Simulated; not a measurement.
**VSnRh2: a single point and what it writes**

The system is VSnRh2, a database structure at a slightly changed volume. Wanted, at the geometry given: whether it is a metal or has a gap, how the charge is shared and how far the cell is from equilibrium.

All numbers below are computed with an electronic-structure code (DFT, PBE, no spin polarisation, plane waves, PAW).

## (1) The structure

Symmetry: I4/mmm, No. 139, tetragonal system. Conventional cell: a = 4.079 Å, b = 4.079 Å, c = 7.322 Å, α = 90.00°, β = 90.00°, γ = 90.00°. Around Rh (site symmetry -4m2) lie 4 Sn at 2.74 Å and 4 V at 2.74 Å and 4 Rh at 2.88 Å. Around Sn (site symmetry 4/mmm) lie 8 Rh at 2.74 Å and 4 V at 2.88 Å. Around V (site symmetry 4/mmm) lie 8 Rh at 2.74 Å and 4 Sn at 2.88 Å.

Its coordinates follow in the input file.

It is a restart: the density comes from an earlier run on this cell.

## (2) The calculation

The input, input.yaml:

```yaml
crystal:
  lattice:
    - [5.769102, 0.0, 0.0]
    - [0.0, 5.769102, 0.0]
    - [0.0, 0.0, 7.321588]
  atoms:
    - { symbol: Rh, position: [0.0, 0.5, 0.0] }
    - { symbol: Rh, position: [0.0, 0.5, 0.5] }
    - { symbol: Rh, position: [0.5, 0.0, 0.0] }
    - { symbol: Rh, position: [0.5, 0.0, 0.5] }
    - { symbol: Sn, position: [0.25, 0.25, 0.25] }
    - { symbol: Sn, position: [0.25, 0.75, 0.75] }
    - { symbol: Sn, position: [0.75, 0.75, 0.25] }
    - { symbol: Sn, position: [0.75, 0.25, 0.75] }
    - { symbol: V, position: [0.25, 0.25, 0.75] }
    - { symbol: V, position: [0.25, 0.75, 0.25] }
    - { symbol: V, position: [0.75, 0.75, 0.75] }
    - { symbol: V, position: [0.75, 0.25, 0.25] }
    - { symbol: Rh, position: [0.0, 0.0, 0.0] }
    - { symbol: Rh, position: [0.5, 0.5, 0.5] }
    - { symbol: Rh, position: [0.5, 0.5, 0.0] }
    - { symbol: Rh, position: [0.0, 0.0, 0.5] }
  symmetry: { tolerance: 0.0003 }
kpoints:
  mp_grid: { grid: [6, 6, 5], shift: [0, 0, 0] }
magnetization:
  spin_polarized: false
scf:
  occupations: { method: fermi_dirac }
  lower_state_search: "off"
  max_iter: 200
hamiltonian:
  pseudopotentials: { kind: paw }
  xc: pbe
basis:
  ecutwfc: 420
  fft_grid_basis: typed
output:
  forces: true
  stress: true
  eigenvalues: true
  bader: true
  populations: true
  elf: true
  write_potential: true
  volumetric_format: npy
  dos:
    e_range: [-12, 8]
    de: 0.05
    projected: { site_lists: { Rh: [Rh], Sn: [Sn], V: [V] } }
checkpoint:
  read: saved_state
```

**Question.** What will these runs give? Wanted: largest force; pressure; character; Bader charges.

The runs gave:

```
                                                 quantity                          value
                                            largest force                     0.000 eV/Å
                                                 pressure                        1.6 GPa
           formation energy (elements from separate runs)                  -0.37 eV/atom
                                                character                          metal
density of states, mean within 0.25 eV of the Fermi level             19 per eV per cell
                                            Bader charges  Rh -0.77, Sn +0.45, V +1.08 e
```

It is a metal; within 0.25 eV of the Fermi level the density of states averages 19 per eV per cell, mostly V d (67 %) and Rh d (26 %). At 1.6 GPa the cell is compressed and would expand, and unequal principal stresses would change its shape. V loses most charge (+1.08 e on average) and Rh gains most (-0.77 e). Set against separate runs on the elements (Rh fcc, alpha-Sn (diamond), V bcc), it forms at -0.37 eV per atom, which says nothing yet of rival compounds.

Caveats: no spin polarisation, so a magnetic state may lie lower.

The run behind this (16 atoms in its input) took 2.7 min (wall time) on one thread (processor not recorded). The program was a development build.
